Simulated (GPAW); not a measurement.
The system is SiOs.

```xyz
2
Lattice="2.9378 0.0000 0.0000 0.0000 2.9378 0.0000 0.0000 0.0000 2.9378" Properties=species:S:1:pos:R:3 pbc="T T T"
Os    0.0000    0.0000    0.0000
Si    1.4689    1.4689    1.4689
```

The cell comes from a database or a generator and needn't be the stable form of this composition.

Program: GPAW 26.7.0. Alike in all runs: task single point; no spin polarisation; cell as given; k mesh 9 × 9 × 9; cutoff (eV) 600.

Q: Order these runs on this cell by their pressure, lowest first.
A. level LDA; potentials or basis the program's PAW data sets (release 1.2.1) made for this functional, pw; smearing fermi-dirac 0.05 eV
B. level PBEsol; potentials or basis PAW data sets generated in the run's folder for this functional, pw; smearing gaussian 0.1 eV
C. level RPBE; potentials or basis the program's PAW data sets (release 1.2.1) made for this functional, pw; smearing gaussian 0.02 eV

A: A (-6.1 GPa), B (-0.9 GPa), C (10.2 GPa).

Runs at the PBE level aren't shown here.

Wall times with 2 atoms in the input: LDA single point, 12 s; RPBE single point, 12 s; PBEsol single point, 16 s. They ran on one thread of Arm Neoverse V1. This isn't a like-for-like benchmark. The hosts were shared, so the times are rough.
